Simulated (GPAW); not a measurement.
# TiS2 (P-3m1) in GPAW: convergence with smearing function

Aim: find how far smearing function must go before the results for TiS2 settle, at LDA. This setting moves, with any that are tied to it; all else stays.

Program: GPAW 26.7.0. These are calculated values, not measurements. Logs are shortened: lines on timing, memory, paths and dates and some standing lists are left out, and cuts for length are marked. The log counts tension as positive stress, the text compression.

## 1. Starting point

The structure is trigonal, space group P-3m1 (No. 164). The conventional cell has a = 3.412 Å, b = 3.412 Å, c = 5.695 Å, α = 90.00°, β = 90.00°, γ = 120.00°. Ti (site symmetry -3m) has 6 S at 2.43 Å as nearest neighbours. S (site symmetry 3m) has 3 Ti at 2.43 Å as nearest neighbours.

## 2. With smearing function fermi-dirac

run.py

```python
from ase.dft.bandgap import bandgap
from ase.io import read, write
from ase.units import GPa
from gpaw import GPAW, PW

atoms = read('TiS2.xyz')

calc = GPAW(mode=PW(600),
            xc='LDA',
            kpts={'size': (7, 7, 4), 'gamma': True},
            occupations={'name': 'fermi-dirac', 'width': 0.1},
            nbands=24,
            convergence={'density': 1e-05, 'energy': 1e-05},
            maxiter=100,
            txt='gpaw.txt')
atoms.calc = calc
energy = atoms.get_potential_energy()
forces = atoms.get_forces()
stress = atoms.get_stress()
calc.write('gs.gpw')
write('result.traj', atoms)
print(f'Energy: {energy:.6f} eV')
print('Forces (eV/A):')
print(forces.round(4))
print('Stress (GPa):', (stress / GPa).round(3))
print('Fermi level:', round(calc.get_fermi_level(), 4), 'eV')
print(f'Gap: {bandgap(calc)[0]:.4f} eV, direct: {bandgap(calc, direct=True)[0]:.4f} eV')
```

TiS2.xyz

```xyz
3
Lattice="3.4120000000 0.0000000000 0.0000000000 -1.7060000000 2.9548786777 0.0000000000 0.0000000000 0.0000000000 5.6950000000" Properties=species:S:1:pos:R:3 pbc="T T T"
Ti     0.0000000000      0.0000000000      0.0000000000
S      1.7060000002      0.9849595591      4.2712500000
S     -0.0000000002      1.9699191186      1.4237500000
```

Potentials or basis: the program's PAW data sets (release 1.2.1) made for this functional, pw.

Run with:

```sh
$ OMP_NUM_THREADS=1 python run.py
```

Run time: 17 s. Hardware: 1 thread of AMD EPYC 7R13 (Zen 3), shared host; peak memory 0.17 GiB.

Results (log left out):

| Property | Result |
| --- | --- |
| Free energy | -20.8497 eV |
| Pressure | -6.3 GPa |
| Largest force | 0.379 eV/Å |
| Band gap on the k mesh | none (metal or under the smearing width) |

## 3. With smearing function gaussian

Changes to run.py since step 2:

```diff
@@ -10,3 +10,3 @@
             kpts={'size': (7, 7, 4), 'gamma': True},
-            occupations={'name': 'fermi-dirac', 'width': 0.1},
+            occupations={'name': 'methfessel-paxton', 'order': 0, 'width': 0.1},
             nbands=24,
```

TiS2.xyz is that of step 2.

Potentials or basis: the program's PAW data sets (release 1.2.1) made for this functional, pw.

Run with:

```sh
$ OMP_NUM_THREADS=1 python run.py
```

Wall time 17 s (1 thread of AMD EPYC 7R13 (Zen 3), shared host); peak memory 0.17 GiB.

Results (log left out):

- Free energy: -20.8367 eV
- Pressure: -6.2 GPa
- Largest force: 0.383 eV/Å
- Band gap on the k mesh: none (metal or under the smearing width)

## 4. With smearing function marzari-vanderbilt

Changes to run.py since step 3:

```diff
@@ -10,3 +10,3 @@
             kpts={'size': (7, 7, 4), 'gamma': True},
-            occupations={'name': 'methfessel-paxton', 'order': 0, 'width': 0.1},
+            occupations={'name': 'marzari-vanderbilt', 'width': 0.1},
             nbands=24,
```

TiS2.xyz is that of step 3.

Run with:

```sh
$ OMP_NUM_THREADS=1 python run.py
```

Wall time 16 s (1 thread of AMD EPYC 7R13 (Zen 3), shared host); peak memory 0.17 GiB.

Results (log left out):

* Free energy: -20.8341 eV
* Pressure: -6.2 GPa
* Largest force: 0.381 eV/Å
* Band gap on the k mesh: none (metal or under the smearing width)

## 5. With smearing function methfessel-paxton

Changes to run.py since step 4:

```diff
@@ -10,3 +10,3 @@
             kpts={'size': (7, 7, 4), 'gamma': True},
-            occupations={'name': 'marzari-vanderbilt', 'width': 0.1},
+            occupations={'name': 'methfessel-paxton', 'width': 0.1, 'order': 1},
             nbands=24,
```

TiS2.xyz is that of step 4.

Run with:

```sh
$ OMP_NUM_THREADS=1 python run.py
```

It took 17 s on 1 thread of AMD EPYC 7R13 (Zen 3), shared host; peak memory 0.17 GiB.

It converged, with:

| Item | Value |
| --- | --- |
| Free energy | -20.8339 eV |
| Pressure | -6.2 GPa |
| Largest force | 0.382 eV/Å |
| Band gap on the k mesh | none (metal or under the smearing width) |

## 6. With smearing function tetrahedron-method

Changes to run.py since step 5:

```diff
@@ -10,3 +10,3 @@
             kpts={'size': (7, 7, 4), 'gamma': True},
-            occupations={'name': 'methfessel-paxton', 'width': 0.1, 'order': 1},
+            occupations={'name': 'tetrahedron-method'},
             nbands=24,
```

TiS2.xyz is that of step 5.

Potentials or basis: the program's PAW data sets (release 1.2.1) made for this functional, pw.

Run with:

```sh
$ OMP_NUM_THREADS=1 python run.py
```

Run time: 18 s. Hardware: 1 thread of AMD EPYC 7R13 (Zen 3), shared host; peak memory 0.17 GiB.

Results (log left out):

| Quantity | Value |
| --- | --- |
| Free energy | -20.8278 eV |
| Pressure | -6.0 GPa |
| Largest force | 0.438 eV/Å |
| Band gap on the k mesh | none (metal or under the smearing width) |

## 7. With smearing function improved-tetrahedron-method

Changes to run.py since step 6:

```diff
@@ -10,3 +10,3 @@
             kpts={'size': (7, 7, 4), 'gamma': True},
-            occupations={'name': 'tetrahedron-method'},
+            occupations={'name': 'improved-tetrahedron-method'},
             nbands=24,
```

TiS2.xyz is that of step 6.

Potentials or basis: the program's PAW data sets (release 1.2.1) made for this functional, pw.

Run with:

```sh
$ OMP_NUM_THREADS=1 python run.py
```

gpaw.txt:

```text
__  _  _
 | _ |_)|_||  |
 |__||  | ||/\| - 26.7.0

Input parameters:
  mode=PW(ecut=600.0),
  convergence={'density': 1e-05, 'energy': 1e-05},
  kpts=MonkhorstPack(size=(7, 7, 4), gamma=True),
  maxiter=100,
  nbands=24,
  occupations=Occupations(name='improved-tetrahedron-method'),
  xc=XC(name='LDA')

Diagonalizing LCAO Hamiltonian
Converting LCAO to pw mode

            S

         S

       Ti

Atoms  # Å, Bohr magnetons
|   | symbol |         x |        y |        z |    initial magnetic moments |
|---|--------|-----------|----------|----------|-----------------------------|
| 0 |     Ti |  0.000000 | 0.000000 | 0.000000 | ( 0.0000,  0.0000,  0.0000) |
| 1 |      S |  1.706000 | 0.984960 | 4.271250 | ( 0.0000,  0.0000,  0.0000) |
| 2 |      S | -0.000000 | 1.969919 | 1.423750 | ( 0.0000,  0.0000,  0.0000) |

Unit cell  # Å
| periodic |         x |        y |        z |  lengths |     angles |
|----------|-----------|----------|----------|----------|------------|
|      yes |  3.412000 | 0.000000 | 0.000000 | 3.412000 |  90.000000 |
|      yes | -1.706000 | 2.954879 | 0.000000 | 3.412000 |  90.000000 |
|      yes |  0.000000 | 0.000000 | 5.695000 | 5.695000 | 120.000000 |

Number of symmetries: 12
Symmetry operations  # r_c * U_cc + t_c -> r_c
|    | kind |            matrix            |
|----|------|------------------------------|
|  0 |  σ   |  1, 1, 0,  0,-1, 0,  0, 0, 1 |
|  1 |  S6  |  1, 1, 0, -1, 0, 0,  0, 0,-1 |
|  2 |  E   |  1, 0, 0,  0, 1, 0,  0, 0, 1 |
|  3 |  C2  |  1, 0, 0, -1,-1, 0,  0, 0,-1 |
|  4 |  C2  |  0, 1, 0,  1, 0, 0,  0, 0,-1 |
|  5 |  C3  |  0, 1, 0, -1,-1, 0,  0, 0, 1 |
|  6 |  S6  |  0,-1, 0,  1, 1, 0,  0, 0,-1 |
|  7 |  σ   |  0,-1, 0, -1, 0, 0,  0, 0, 1 |
|  8 |  σ   | -1, 0, 0,  1, 1, 0,  0, 0, 1 |
|  9 |  i   | -1, 0, 0,  0,-1, 0,  0, 0,-1 |
| 10 |  C3  | -1,-1, 0,  1, 0, 0,  0, 0, 1 |
| 11 |  C2  | -1,-1, 0,  0, 1, 0,  0, 0,-1 |

BZ-sampling:
  Number of BZ points: 196
  Number of IBZ points: 28

  Monkhorst-Pack size: [7, 7, 4]
  Monkhorst-Pack shift: [0.0, 0.0, 0.125]

K-points  # in reciprocal-cell coordinates
|     |                                coordinates |     weight |
|-----|--------------------------------------------|------------|
|   0 | (  0.00000000,   0.00000000,   0.00000000) | 0.00510204 |
|   1 | (  0.00000000,   0.00000000,   0.25000000) | 0.01020408 |
|   2 | (  0.00000000,   0.00000000,   0.50000000) | 0.00510204 |
|   3 | (  0.14285714,   0.00000000,  -0.25000000) | 0.03061224 |
|   4 | (  0.14285714,   0.00000000,   0.00000000) | 0.03061224 |
|   5 | (  0.14285714,   0.00000000,   0.25000000) | 0.03061224 |
|   6 | (  0.14285714,   0.00000000,   0.50000000) | 0.03061224 |
|   7 | (  0.28571429,  -0.14285714,   0.00000000) | 0.03061224 |
|   8 | (  0.28571429,  -0.14285714,   0.25000000) | 0.06122449 |
|   9 | (  0.28571429,  -0.14285714,   0.50000000) | 0.03061224 |
| ... |                                            |            |
|  27 | (  0.42857143,   0.42857143,   0.50000000) | 0.03061224 |

Plane wave coefficients: 1943
Cutoff: 600.0 eV

Spin-components: 1 (collinear spins)
Bands:           24
Projectors:      16
Spin-degeneracy: 2
Datatype:        complex128

Parallelization:
  kpt:    1
  domain: 1
  band:   1

Density:
  Valence electrons: 24.0
  Components: 1
  Grid points: [20 20 35]
  Charge: 0.0  # |e|

Potential:
  Grid points: [20 20 35]

species:
  Ti:
    name:    Titanium
    Z:       22.0
    valence: 12
    core:    10
    charge:  0.0  # [|e|]
    compensation charges:
      type: gauss
      rc: 0.38  # [Å]
      lmax: 2
    cutoffs:
      filter: 2.23  # [Å]
      core: 1.02  # [Å]
    projectors
    | kind |    occ | energy [eV] | rcut [Å] |
    |------|--------|-------------|----------|
    |   3s |  2.000 |     -62.257 |    1.270 |
    |   4s |  2.000 |      -4.593 |    1.270 |
    |   3p |  6.000 |     -38.791 |    1.058 |
    |   4p |  0.000 |      -1.536 |    1.058 |
    |   3d |  2.000 |      -4.463 |    1.058 |
    |    d |        |      22.748 |    1.058 |

    Using partial waves for Ti as LCAO basis

  S:
    name:    Sulfur
    Z:       16.0
    valence: 6
    core:    10
    charge:  0.0  # [|e|]
    compensation charges:
      type: gauss
      rc: 0.24  # [Å]
      lmax: 2
    cutoffs:
      filter: 1.77  # [Å]
      core: 1.66  # [Å]
    projectors
    | kind |    occ | energy [eV] | rcut [Å] |
    |------|--------|-------------|----------|
    |   3s |  2.000 |     -17.278 |    0.974 |
    |   3p |  4.000 |      -7.106 |    0.979 |
    |    s |        |       9.933 |    0.974 |
    |    p |        |      20.105 |    0.979 |
    |    d |        |       0.000 |    0.900 |

    Using partial waves for S as LCAO basis

Reference energy: -44823.116946  # eV

eigensolver:
  PPCG
  Converge bands: occupied
  niter=2

density mixing:
  MSR1-Mixer
  Pratt-step length: 0.05
  Maximum mixing coefficient: 0.75
  Old densities: 10
  SVD Regularization: 0.005
  Good broyden scale: 1.0
  Trust region scale: 1.0
  Backstep threshold: 4.0
  History deletion threshold: 6.0
  Fourier metric: weight=20.0, sigma=0.015

occupation numbers:
  TetrahedronMethod(rcell=[[0.29308323563892147, 0.1692116849918139, 0.0], [0.0, 0.3384233699836278, 0.0], [0.0, 0.0, 0.17559262510974538]], size=[7, 7, 4], bz2ibzmap=[26, 25, 26, 27, 23, 22, 23, 24, 26, 25, 26, 27, 20, 19, 18, 21, 16, 15, 14, 17, 14, 15, 16, 17, 18, 19, 20, 21, 23, 22, 23, 24, 23, 22, 23, 24, 16, 15, 14, 17, 12, 11, 10, 13, 8, 7, 8, 9, 10, 11, 12, 13, 14, 15, 16, 17, 26, 25, 26, 27, 14, 15, 16, 17, 8, 7, 8, 9, 5, 4, 3, 6, 3, 4, 5, 6, 8, 7, 8, 9, 16, 15, 14, 17, 18, 19, 20, 21, 10, 11, 12, 13, 3, 4, 5, 6, 1, 0, 1, 2, 5, 4, 3, 6, 12, 11, 10, 13, 20, 19, 18, 21, 14, 15, 16, 17, 8, 7, 8, 9, 5, 4, 3, 6, 3, 4, 5, 6, 8, 7, 8, 9, 16, 15, 14, 17, 26, 25, 26, 27, 16, 15, 14, 17, 12, 11, 10, 13, 8, 7, 8, 9, 10, 11, 12, 13, 14, 15, 16, 17, 23, 22, 23, 24, 23, 22, 23, 24, 20, 19, 18, 21, 16, 15, 14, 17, 14, 15, 16, 17, 18, 19, 20, 21, 26, 25, 26, 27, 23, 22, 23, 24, 26, 25, 26, 27], parallel_layout=<1x1x1>)

poisson solver:
  ecut: 4800.0  # eV

xc functional:
  name: None

convergence criteria:
- Maximum integral of absolute [dens]ity change: 1e-05 electrons / valence electron
- Maximum [total energy] change in last 3 cyles: 1e-05 eV / valence electron
- Maximum integral of absolute [eigenst]ate change: 4e-08 eV^2 / valence electron
maximum number of iterations: 100

SCF iterations
|iter     | |      energy | eigst |  dens |
|---------|-|-------------|-------|-------|
|iter:   1| |  -21.632308 | +0.12 |       |
|iter:   2| |  -21.385503 | -2.04 | -1.06 |
|iter:   3| |  -20.842124 | -1.54 | -1.13 |
|iter:   4| |  -20.834754 | -2.91 | -1.56 |
|iter:   5| |  -20.834352 | -3.72 | -1.84 |
|iter:   6| |  -20.833909 | -4.93 | -2.93 |
|iter:   7| |  -20.834482 | -5.77 | -3.19 |
|iter:   8| |  -20.834206 | -6.12 | -3.40 |
|iter:   9| |  -20.834226 | -7.64c| -4.35 |
|iter:  10| |  -20.834219c| -8.03c| -4.93 |
|iter:  11| |  -20.834220c| -8.47c| -5.67c|

Converged in 11 steps
Energy contributions relative to reference atoms: (reference = -44823.116946)

Energy contributions:
  Kinetic:          15.416323
  Coulomb:         -18.441198
  Zero:              0.232806
  External:          0.000000
  Xc:              -18.042151
  Entropy:           0.000000
  Spinorbit:         0.000000
  ----------------------------
  Free energy:     -20.834220
  Extrapolated:    -20.834220

dipole moment: (-5.479340, -9.490496, -18.291232)  # |e|*Ang

Fermi level: 5.608
Eigenvalues  # (at kpt = [0.000, 0.000, 0.000])
| band index |      eig [eV] | occ [0-2] |
|------------|---------------|-----------|
|          0 |       -51.446 |     2.000 |
|          1 |       -28.006 |     2.000 |
|          2 |       -27.952 |     2.000 |
|          3 |       -27.952 |     2.000 |
|          4 |        -8.081 |     2.000 |
|          5 |        -6.374 |     2.000 |
[... 9 lines left out ...]
|         15 |         9.060 |     0.000 |
|         16 |         9.060 |     0.000 |
|        ... |               |           |
|         23 |        18.009 |     0.000 |

No gap
No difference between direct/indirect transitions

Forces  # eV/Ang
|        x |       y |        z |
|----------|---------|----------|
| -0.00000 | 0.00000 |  0.00000 |  # Ti   0
|  0.00000 | 0.00000 |  0.43547 |  # S    1
|  0.00000 | 0.00000 | -0.43547 |  # S    2

Stress tensor  # eV/Ang^3
|         x |         y |        z |
|-----------|-----------|----------|
|  0.039407 | -0.000000 | 0.000000 |
| -0.000000 |  0.039407 | 0.000000 |
|  0.000000 |  0.000000 | 0.034330 |

# Writing to gs.gpw (mode='')
```

It took 17 s on 1 thread of AMD EPYC 7R13 (Zen 3), shared host; peak memory 0.17 GiB.

What came out:

```yaml
Free_energy: -20.8342 eV
Pressure: -6.0 GPa
Largest_force: 0.435 eV/Å
Band_gap_on_the_k_mesh: none (metal or under the smearing width)
```

## 8. With smearing function fixed

Changes to run.py since step 7:

```diff
@@ -10,3 +10,3 @@
             kpts={'size': (7, 7, 4), 'gamma': True},
-            occupations={'name': 'improved-tetrahedron-method'},
+            occupations={'width': 0.0},
             nbands=24,
```

TiS2.xyz is that of step 7.

Run with:

```sh
$ OMP_NUM_THREADS=1 python run.py
```

Run time: 2.3 min. Hardware: 1 thread of AMD EPYC 7R13 (Zen 3), shared host; peak memory 0.17 GiB.

No converged result was reached.

## 9. The series at a glance

| smearing function | energy less the tightest run, at zero smearing (meV/atom) | pressure (GPa) | largest force (eV/Å) | SCF cycles | CPU time (s) | peak memory (GiB) |
| --- | --- | --- | --- | --- | --- | --- |
| fermi-dirac | -0.53 | -6.25 | 0.379 | 11 | 17 | 0.17 |
| gaussian | 0.11 | -6.24 | 0.383 | 11 | 17 | 0.17 |
| marzari-vanderbilt | 0.05 | -6.23 | 0.381 | 11 | 16 | 0.17 |
| methfessel-paxton | 0.19 | -6.24 | 0.382 | 11 | 17 | 0.17 |
| tetrahedron-method | 2.14 | -6.01 | 0.438 | 11 | 17 | 0.17 |
| improved-tetrahedron-method | 0.00 | -6.04 | 0.435 | 11 | 16 | 0.17 |
| fixed | not converged | - | - | - | - | - |

Against the tightest run, the pressure stays within 0.1 GPa from tetrahedron-method on; the largest force stays within 0.005 eV/Å from tetrahedron-method on. Not settled before the last step: the energy (to 1 meV/atom). Narrower smearing needs a denser k mesh, so at a fixed mesh the narrowest width isn't the most accurate. The tightest run that finished is the yardstick and may itself not be fully converged.
